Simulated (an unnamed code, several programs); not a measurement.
An 8-atom cell of CsCNO (Ima2) from a materials database, relaxed with r2SCAN in the unnamed code (plane waves, PAW): space group Ima2 (No. 46), orthorhombic; conventional cell a = 7.996 Å, b = 6.496 Å, c = 6.569 Å, 21.32 Å³ an atom. Around Cs lie 4 O at 3.23–3.25 Å and 4 N at 3.24–3.26 Å; around C lie 1 N at 1.19 Å and 1 O at 1.22 Å; around N lie 1 C at 1.19 Å and 4 Cs at 3.24–3.26 Å; around O lie 1 C at 1.22 Å and 4 Cs at 3.23–3.25 Å. The cell was then scaled with its shape and fractional coordinates held, which makes it stiffer than a relaxed compression. The values are computed, spin-unpolarised, and not measurements.

| V (Å³/atom) | E (meV/atom) |
| --- | --- |
| 20.045 | 18.48 |
| 20.685 | 4.40 |
| 21.324 | 0.00 |
| 22.604 | 15.04 |

(1) Pass a cubic E = c₀ + c₁u + c₂u² + c₃u³, with u = V − 21.165 Å³, through these points.

(2) Where is the minimum, and what bulk modulus follows?

(3) Predict the energy and the pressure at the withheld volume, 21.964 Å³.

Results:

(1) c₀ = 0.26, c₁ = -3.326, c₂ = 10.631, c₃ = -0.8230 (meV and Å³).

(2) dE/du = 0 at u = +0.159, so V₀ = 21.32 Å³. B = V₀ d²E/dV² = 21.32 × (2c₂ + 6c₃u) = 21.32 × 20.476 = 437 meV/Å³, and 1 meV/Å³ is 0.16022 GPa: 70 GPa. A third-order Birch-Murnaghan fit to all five points gives 21.33 Å³ and 69 GPa.

(3) With u = +0.799: E ≈ 3.97 meV and P = −dE/dV ≈ -1.94 GPa. The run gives 3.94 meV and, from its stress, -1.93 GPa.

Cost: 5 of the runs behind this (r2SCAN single point; inputs of 8 atoms) took 12 to 13 s of wall time each (median 13 s), on 2 threads of Arm Neoverse V1. Launch command: `dft run input.yaml --threads 2 --pin off --max-ram 3686MiB --backend cpu --events-out ev --progress --plain --runs-dir out`. The hosts were shared with other jobs. The unnamed code was a development build.
